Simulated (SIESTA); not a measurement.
Crystal: TlBi2.

```
Bi Tl
1.0
     5.70866    0.00000    0.00000
    -2.85433    4.94385    0.00000
     0.00000    0.00000    3.39376
Bi Tl
2 1
Direct
  0.33333 0.66667 0.50000
  0.66667 0.33333 0.50000
  0.00000 0.00000 0.00000
```

The cell is a database's computed one.

* Program: SIESTA 5.4.2
* Task: relaxation of cell and atoms
* Functional: BLYP
* Potentials or basis: PseudoDojo 0.4 standard (PBE files)
* Basis: DZP (energy shift 0.002 Ry; radii capped at 9.5 bohr)
* Grid cutoff: 500 Ry
* Energy shift: 0.002 Ry
* k mesh: 6 × 6 × 8
* Occupations: fermi-dirac, width 0.05 eV
* Spin: no spin polarisation

At the start: pressure 4.9 GPa; volume 31.93 Å³/atom.

Task: Where does the relaxation end?

Result: Over 8 steps the energy falls by 55.3 meV/atom and the volume is 36.15 Å³/atom (+13.2 %); space group P6/mmm (No. 191, to 0.05 Å).

Step by step:
```
step  energy change (eV)  largest force (eV/Å)  pressure (GPa)  volume (Å³)
   1              0.0000                0.0000            4.94        95.78
   2             -0.0384                0.0000            4.19        97.14
   3             -0.1603                0.0000            0.65       105.89
   4             -0.1645                0.0000            0.06       107.80
   5             -0.1647                0.0000           -0.01       108.08
   6             -0.1648                0.0000           -0.05       108.24
   7             -0.1653                0.0000           -0.09       108.42
   8             -0.1659                0.0000           -0.09       108.44
```

Final structure:
```xyz
3
Lattice="5.9771 0.0000 0.0000 -2.9886 5.1763 0.0000 0.0000 0.0000 3.5048" Properties=species:S:1:pos:R:3 pbc="T T T"
Bi    0.0000    3.4509    1.7524
Bi    2.9886    1.7254    1.7524
Tl    0.0000    0.0000    0.0000
```

Caveat: semicore shells carry a single zeta, which can move pressures by several GPa and volumes by a few percent; the potentials were made for another functional, which shifts forces and pressure; the basis of atomic orbitals isn't converged, which shifts pressures, moduli and gaps.

Run time: the BLYP cell relaxation behind this (3 atoms in its input) took 4.9 min on one thread of Arm Neoverse V2. The host was shared with other jobs, which can slow a run.
